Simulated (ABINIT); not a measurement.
Wanted: the native input for an ABINIT 10.8.3 (patched build) run.

| Property | Result |
| --- | --- |
| Task | relaxation of cell and atoms |
| Functional | PBE |
| Potentials or basis | JTH PAW PBE v2.0 |
| Cutoff | 463 eV |
| k mesh | 13 × 13 × 13 |
| Occupations | fermi-dirac, width 0.05 eV |
| Spin | no spin polarisation |
| Target pressure | 20 GPa |
| Cell freedom (optcell) | 2 |
| Cutoff smearing ecutsm (Ha) | 0.5 |
| Optimiser (ionmov) | 2 |
| Force stop (Ha/bohr) | 0.0001 |
| Fine-grid cutoff | 925.187 eV |

Ga:

```
CELL_PARAMETERS angstrom
-1.38440 1.38440 2.31122
1.38440 -1.38440 2.31122
1.38440 1.38440 -2.31122
ATOMIC_POSITIONS crystal
Ga 0.00000 0.00000 0.00000
```

This isn't the form of Ga at room conditions, which is orthorhombic.

One way to write it, as run:

run.abi

```
# Pseudopotentials
pp_dirpath "./"
pseudos "Ga.GGA_PBE-JTH.xml"

# Structure
acell 3*1.0 Angstrom
rprim
    -1.3843987196     1.3843987196     2.3112238365
     1.3843987196    -1.3843987196     2.3112238365
     1.3843987196     1.3843987196    -2.3112238365
ntypat 1
znucl 31
natom 1
typat 1
xred
     0.0000000000     0.0000000000     0.0000000000
chkprim 0
chksymtnons 0
tolsym 1.0e-6

# Plane-wave basis
ecut 17.0
pawecutdg 34.0
pawxcdev 0

# k points
kptopt 1
ngkpt 13 13 13
nshiftk 1
shiftk 0.0 0.0 0.0

# Exchange and correlation
ixc 11

# Bands and occupations
nband 11
occopt 3
tsmear 0.00183747

# SCF cycle
nstep 100
tolvrs 1.0e-9

# Output
iomode 3
prtwf 0
prtden 0
prteig 0
prtebands 0
enunit 1

# Relaxation
ionmov 2
ntime 60
tolmxf 0.0001
optcell 2
dilatmx 1.08
ecutsm 0.5
strtarget 3*-6.797862e-04 3*0.0
```

Potentials or basis: JTH PAW PBE v2.0.

Run with:

```sh
$ abinit run.abi > log 2>&1
```

Results of the run:

```
Relaxed volume                                         : 14.95 Å³/atom
Relaxed cell                                           : a = 2.837 Å, b = 2.837 Å, c = 2.837 Å, α = 124.34°, β = 124.34°, γ = 82.64°
Space group after relaxing (to 0.05 Å)                 : I4/mmm (No. 139)
Energy change on relaxing (the enthalpy is what falls) : +180.3 meV/atom
Ionic steps                                            : 9
Pressure after relaxing                                : 20.0 GPa
Band gap on the k mesh                                 : none (metal or under the smearing width)
Valence electrons inside the program's atomic spheres  : Ga 11.09 (radii [1.1132] Å)
```

Caveat: the volume moved by over 15 %.

Wall time 3.9 min on 1 thread of Arm Neoverse V1, on a shared host, peak memory 0.13 GiB.
